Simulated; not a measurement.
VSe2:

```
Se V
1.0
     3.35500    0.00000    0.00000
    -1.67750    2.90552    0.00000
     0.00000    0.00000    6.13400
Se V
2 1
Direct
  0.66667 0.33333 0.75000
  0.33333 0.66667 0.25000
  0.00000 0.00000 0.00000
```

| Quantity | Value |
| --- | --- |
| Program | unnamed code |
| Task | relaxation of cell and atoms |
| Functional | RPBE |
| Potentials or basis | built-in PAW |
| Cutoff | 420 eV (not typed: the program's choice for these potentials) |
| k mesh | 9 × 9 × 5 |
| Occupations | fermi-dirac, width 0.05 eV |
| Spin | collinear spin, ferromagnetic start |
| Starting moments | [0.0, 0.0, 2.0] μB |

At the start: volume 19.93 Å³/atom.

Task: How do energy, volume and symmetry change on relaxing?

Result: It ends after 18 steps and the volume is 27.87 Å³/atom (+39.8 %); space group P-3m1 (No. 164, to 0.05 Å); moment 0.77 μB per cell.

Step by step:
| step | energy change (eV) | largest force (eV/Å) | volume (Å³) |
| --- | --- | --- | --- |
| 1 | 0.0000 | 0.4557 | 59.79 |
| 2 | -0.0954 | 0.0365 | 65.05 |
| 3 | -0.1267 | 0.0166 | 68.22 |
| 4 | -0.1407 | 0.0031 | 70.72 |
| 5 | -0.1410 | 0.0094 | 71.35 |
| 6 | -0.1411 | 0.0041 | 71.19 |
| 7 | -0.1560 | 0.0072 | 71.19 |
| 8 | -0.1638 | 0.0113 | 72.92 |
| 9 | -0.1726 | 0.0330 | 75.77 |
| 10 | -0.1752 | 0.0182 | 78.19 |
| 11 | -0.1750 | 0.0270 | 79.04 |
| 12 | -0.1752 | 0.0004 | 78.87 |
| 13 | -0.1792 | 0.0010 | 78.87 |
| 14 | -0.1802 | 0.0004 | 80.12 |
| 15 | -0.1808 | 0.0310 | 82.91 |
| 16 | -0.1808 | 0.0034 | 83.37 |
| 17 | -0.1807 | 0.0007 | 83.61 |
| 18 | -0.1817 | 0.0003 | 83.61 |

Final structure:
```yaml
crystal:
  lattice:
    - [3.40039, 0.00000, 0.00000]
    - [-1.70019, 2.94482, 0.00000]
    - [0.00000, 0.00000, 8.35012]
  atoms:
    - { symbol: Se, position: [0.66667, 0.33333, 0.81169] }
    - { symbol: Se, position: [0.33333, 0.66667, 0.18831] }
    - { symbol: V, position: [0.00000, 0.00000, 0.00000] }
```

Caveat: the volume moved by over 15 %; the plane-wave basis is chosen anew once the cell has moved, so the energies of steps on either side of that aren't comparable; this functional lacks dispersion, which binds the layers, so the pressure and a relaxed spacing across them are unreliable, and here the layers came unbound; the volume moved by +40 % from the deposited cell, more than functionals usually miss; the PAW data sets come from PBE, with cores solved anew for the run's functional, which leaves a small shift of forces and pressure.

Cost: the RPBE cell relaxation behind this (3 atoms in its input) took 83 s of wall time on 2 threads of Intel Xeon Platinum 8488C (Sapphire Rapids), with a peak memory of 0.57 GiB. The command was `dft run input.yaml --threads 2 --pin off --max-ram 5632MiB --backend cpu --events-out ev --progress --plain --runs-dir out`. The host was shared, and the program was a development build.
